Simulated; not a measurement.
# AlGaN2 (P3m1): further runs, part 2 of 2

The steps go on from the part before.

## 4. Single point, LDA, 10.48 Å³/atom (volume scaled by 0.96)

The input, input.yaml:

```yaml
crystal:
  lattice:
    - [3.1027736136, 0.0, 0.0]
    - [-1.5513868068, 2.6870807715, 0.0]
    - [0.0, 0.0, 5.0280083434]
  atoms:
    - { symbol: Ga, position: [0.6666666667, 0.3333333333, 0.49717421] }
    - { symbol: Al, position: [0.0, 0.0, 0.99926377] }
    - { symbol: "N", position: [0.0, 0.0, 0.62815839] }
    - { symbol: "N", position: [0.6666666667, 0.3333333333, 0.11180364] }
hamiltonian:
  xc: lda
  pseudopotentials: { kind: paw }
kpoints:
  mp_grid: { grid: [10, 10, 5] }
scf:
  occupations: { method: fermi_dirac, width: 0.05 }
output:
  forces: true
  stress: true
  eigenvalues: true
```

Launch:

```console
> dft run input.yaml --threads 2 --pin off --max-ram 5632MiB --backend cpu --events-out ev --progress --plain --runs-dir out
```

Wall time 2.4 s (2 threads of Arm Neoverse V1, shared host); peak memory 0.34 GiB.

Results (log left out):

- Free energy: -4971.9142 eV
- Pressure: 3.3 GPa
- Largest force: 0.176 eV/Å
- Band gap on the k mesh: 3.19 eV, direct

Caveat: odd divisions of the mesh miss points on the zone boundary, where band edges often lie, so the gap on the mesh can be too wide; the pressure holds a Pulay correction of +0.7 GPa for the finite cutoff; the PAW data sets come from PBE, with cores solved anew for the run's functional, which leaves a small shift of forces and pressure.

## 5. Single point, LDA, 10.70 Å³/atom (volume scaled by 0.98)

Edit input.yaml of step 4 so:

```diff
@@ -2,5 +2,5 @@
   lattice:
-    - [3.1027736136, 0.0, 0.0]
-    - [-1.5513868068, 2.6870807715, 0.0]
-    - [0.0, 0.0, 5.0280083434]
+    - [3.1241727286, 0.0, 0.0]
+    - [-1.5620863642, 2.7056129487, 0.0]
+    - [0.0, 0.0, 5.0626853588]
   atoms:
```

Launch:

```console
> dft run input.yaml --threads 2 --pin off --max-ram 5632MiB --backend cpu --events-out ev --progress --plain --runs-dir out
```

Run time: 2.4 s. Hardware: 2 threads of Arm Neoverse V1, shared host; peak memory 0.34 GiB.

The run converged. Its results:

```
Free energy            : -4971.9201 eV
Pressure               : -1.1 GPa
Largest force          : 0.178 eV/Å
Band gap on the k mesh : 3.04 eV, direct
```

Caveat: odd divisions of the mesh miss points on the zone boundary, where band edges often lie, so the gap on the mesh can be too wide; the pressure holds a Pulay correction of +0.7 GPa for the finite cutoff; the PAW data sets come from PBE, with cores solved anew for the run's functional, which leaves a small shift of forces and pressure.

## 6. Single point, LDA, 10.92 Å³/atom

Edit input.yaml of step 5 so:

```diff
@@ -2,5 +2,5 @@
   lattice:
-    - [3.1241727286, 0.0, 0.0]
-    - [-1.5620863642, 2.7056129487, 0.0]
-    - [0.0, 0.0, 5.0626853588]
+    - [3.1452826441, 0.0, 0.0]
+    - [-1.572641322, 2.7238946718, 0.0]
+    - [0.0, 0.0, 5.09689373]
   atoms:
```

Potentials or basis: built-in PAW.

Launch:

```console
> dft run input.yaml --threads 2 --pin off --max-ram 5632MiB --backend cpu --events-out ev --progress --plain --runs-dir out
```

Run time: 2.4 s. Hardware: 2 threads of Arm Neoverse V1, shared host; peak memory 0.34 GiB.

The run converged. Its results:

| Item | Value |
| --- | --- |
| Free energy | -4971.9035 eV |
| Pressure | -5.0 GPa |
| Largest force | 0.178 eV/Å |
| Band gap on the k mesh | 2.89 eV, direct |

Caveat: odd divisions of the mesh miss points on the zone boundary, where band edges often lie, so the gap on the mesh can be too wide; the pressure holds a Pulay correction of +0.7 GPa for the finite cutoff; the PAW data sets come from PBE, with cores solved anew for the run's functional, which leaves a small shift of forces and pressure.

## 7. Single point, LDA, 11.14 Å³/atom (volume scaled by 1.02)

Edit input.yaml of step 6 so:

```diff
@@ -2,5 +2,5 @@
   lattice:
-    - [3.1452826441, 0.0, 0.0]
-    - [-1.572641322, 2.7238946718, 0.0]
-    - [0.0, 0.0, 5.09689373]
+    - [3.1661129375, 0.0, 0.0]
+    - [-1.5830564687, 2.7419342351, 0.0]
+    - [0.0, 0.0, 5.1306489768]
   atoms:
```

Launch:

```console
> dft run input.yaml --threads 2 --pin off --max-ram 5632MiB --backend cpu --events-out ev --progress --plain --runs-dir out
```

Run time: 2.7 s. Hardware: 2 threads of Arm Neoverse V1, shared host; peak memory 0.34 GiB.

Results (log left out):

| Item | Value |
| --- | --- |
| Free energy | -4971.8663 eV |
| Pressure | -8.5 GPa |
| Largest force | 0.176 eV/Å |
| Band gap on the k mesh | 2.75 eV, direct |

Caveat: odd divisions of the mesh miss points on the zone boundary, where band edges often lie, so the gap on the mesh can be too wide; the pressure holds a Pulay correction of +0.6 GPa for the finite cutoff; the PAW data sets come from PBE, with cores solved anew for the run's functional, which leaves a small shift of forces and pressure.

## 8. Single point, LDA, 11.35 Å³/atom (volume scaled by 1.04)

Edit input.yaml of step 7 so:

```diff
@@ -2,5 +2,5 @@
   lattice:
-    - [3.1661129375, 0.0, 0.0]
-    - [-1.5830564687, 2.7419342351, 0.0]
-    - [0.0, 0.0, 5.1306489768]
+    - [3.1866726885, 0.0, 0.0]
+    - [-1.5933363442, 2.7597395017, 0.0]
+    - [0.0, 0.0, 5.1639658128]
   atoms:
```

Launch:

```console
> dft run input.yaml --threads 2 --pin off --max-ram 5632MiB --backend cpu --events-out ev --progress --plain --runs-dir out
```

Wall time 2.4 s (2 threads of Arm Neoverse V1, shared host); peak memory 0.34 GiB.

The run converged. Its results:

- Free energy: -4971.8111 eV
- Pressure: -11.7 GPa
- Largest force: 0.174 eV/Å
- Band gap on the k mesh: 2.60 eV, direct

Caveat: odd divisions of the mesh miss points on the zone boundary, where band edges often lie, so the gap on the mesh can be too wide; the pressure holds a Pulay correction of +0.6 GPa for the finite cutoff; the PAW data sets come from PBE, with cores solved anew for the run's functional, which leaves a small shift of forces and pressure.

## 9. Single point, LDA, 11.57 Å³/atom (volume scaled by 1.06)

Edit input.yaml of step 8 so:

```diff
@@ -2,5 +2,5 @@
   lattice:
-    - [3.1866726885, 0.0, 0.0]
-    - [-1.5933363442, 2.7597395017, 0.0]
-    - [0.0, 0.0, 5.1639658128]
+    - [3.2069705141, 0.0, 0.0]
+    - [-1.603485257, 2.7773179343, 0.0]
+    - [0.0, 0.0, 5.1968582016]
   atoms:
@@ -21 +21,5 @@
   eigenvalues: true
+  write_density: true
+  write_potential: true
+  elf: true
+  volumetric_format: npy
```

Potentials or basis: built-in PAW.

Launch:

```console
> dft run input.yaml --threads 2 --pin off --max-ram 5632MiB --backend cpu --events-out ev --progress --plain --runs-dir out
```

Run time: 3.9 s. Hardware: 2 threads of Arm Neoverse V1, shared host; peak memory 0.35 GiB.

It converged, with:

```yaml
Free_energy: -4971.7393 eV
Pressure: -14.6 GPa
Largest_force: 0.170 eV/Å
Band_gap_on_the_k_mesh: 2.47 eV, direct
```

Caveat: odd divisions of the mesh miss points on the zone boundary, where band edges often lie, so the gap on the mesh can be too wide; the pressure holds a Pulay correction of +0.6 GPa for the finite cutoff; the PAW data sets come from PBE, with cores solved anew for the run's functional, which leaves a small shift of forces and pressure.

## 10. Equation of state, LDA

No new run: the results of the series are fitted here.

What came out:

* Equilibrium volume: 10.64 Å³/atom
* Bulk modulus at fixed shape and positions: 207 GPa
* Pressure derivative of the bulk modulus: 4.1

Energy against volume, from the lowest point:
```csv
volume (Å³/atom),energy (meV/atom)
10.262,9.19
10.480,1.46
10.698,0.00
10.917,4.14
11.135,13.44
11.353,27.24
11.572,45.19
```

Caveat: the cell was scaled at fixed shape and fractional positions, which overstates the stiffness of a crystal with free parameters, most of all of layers and chains.

## 11. Band structure, r2SCAN

The input, input.yaml:

```yaml
crystal:
  lattice:
    - [3.1452826441, 0.0, 0.0]
    - [-1.572641322, 2.7238946718, 0.0]
    - [0.0, 0.0, 5.09689373]
  atoms:
    - { symbol: Ga, position: [0.6666666667, 0.3333333333, 0.49717421] }
    - { symbol: Al, position: [0.0, 0.0, 0.99926377] }
    - { symbol: "N", position: [0.0, 0.0, 0.62815839] }
    - { symbol: "N", position: [0.6666666667, 0.3333333333, 0.11180364] }
hamiltonian:
  xc: r2scan
  pseudopotentials: { kind: paw }
kpoints:
  mp_grid: { grid: [10, 10, 5] }
  band_path:
    path:
      - [[0.0, 0.0, 0.0], [0.5, 0.0, 0.0], [0.3333333333, 0.3333333333, 0.0], [0.0, 0.0, 0.0], [0.0, 0.0, 0.5], [0.5, 0.0, 0.5], [0.3333333333, 0.3333333333, 0.5], [0.0, 0.0, 0.5]]
      - [[0.5, 0.0, 0.5], [0.5, 0.0, 0.0]]
      - [[0.3333333333, 0.3333333333, 0.0], [0.3333333333, 0.3333333333, 0.5]]
    npoints: 14
scf:
  occupations: { method: fermi_dirac, width: 0.05 }
  n_extra_bands: 10
output:
  forces: true
  stress: true
  eigenvalues: true
  fatbands: false
```

Launch:

```console
> dft run input.yaml --threads 2 --pin off --max-ram 5632MiB --backend cpu --events-out ev --progress --plain --runs-dir out
```

Run time: 13 s. Hardware: 2 threads of Arm Neoverse V1, shared host; peak memory 0.46 GiB.

The run converged. Its results:

```
Free energy             : -5104.8408 eV
Pressure                : -0.4 GPa
Largest force           : 0.081 eV/Å
Band gap on the k mesh  : 3.37 eV, direct
Band gap along the path : 3.37 eV, direct
```

Forces on the atoms (eV/Å):
```
Ga   0.000  0.000  0.020
Al   0.000  0.000  0.009
N    0.000  0.000 -0.081
N    0.000  0.000  0.052
```

Stress tensor (GPa, compression positive):
```
-0.44  0.00  0.00
 0.00 -0.44  0.00
 0.00  0.00 -0.33
```

Levels at the corners of the path, in eV from the valence-band top:
```tsv
point	band 11	band 12	band 13	band 14	band 15	band 16
Γ	-0.14	0.00	0.00	3.37	6.24	10.53
M	-2.53	-2.12	-0.90	5.86	6.40	7.45
K	-2.94	-2.72	-2.69	5.53	9.00	9.02
Γ	-0.14	0.00	0.00	3.37	6.24	10.53
A	-0.98	-0.21	-0.21	5.47	6.30	9.76
L	-1.91	-1.68	-1.47	5.12	5.63	8.50
H	-4.03	-1.36	-1.13	7.21	7.59	7.95
A	-0.98	-0.21	-0.21	5.47	6.30	9.76
L	-1.91	-1.68	-1.47	5.12	5.63	8.50
M	-2.53	-2.12	-0.90	5.86	6.40	7.45
K	-2.94	-2.72	-2.69	5.53	9.00	9.02
H	-4.03	-1.36	-1.13	7.21	7.59	7.95
```

Caveat: the PAW data sets come from PBE, with cores solved anew for the run's functional, which leaves a small shift of forces and pressure.

## 12. Overview

```tsv
task	level	cutoff (eV)	points for each segment of the path	gap on the mesh (eV)	pressure (GPa)	largest force (eV/Å)
band structure	LDA	420	14	2.89	-5.0	0.18
equation of state	LDA	420	-	-	-	-
band structure	r2SCAN	500	14	3.37	-0.4	0.08
```

Alike in all rows: potentials or basis built-in PAW; no spin polarisation; cell as given; k mesh 10 × 10 × 5; smearing fermi-dirac 0.05 eV.

Caveats: the PAW data sets come from PBE, with cores solved anew for the run's functional, which leaves a small shift of forces and pressure (some runs); the cell was scaled at fixed shape and fractional positions, which overstates the stiffness of a crystal with free parameters, most of all of layers and chains (some runs).

Total energies depend on the potentials used, so only differences within one code and one set of settings carry meaning.
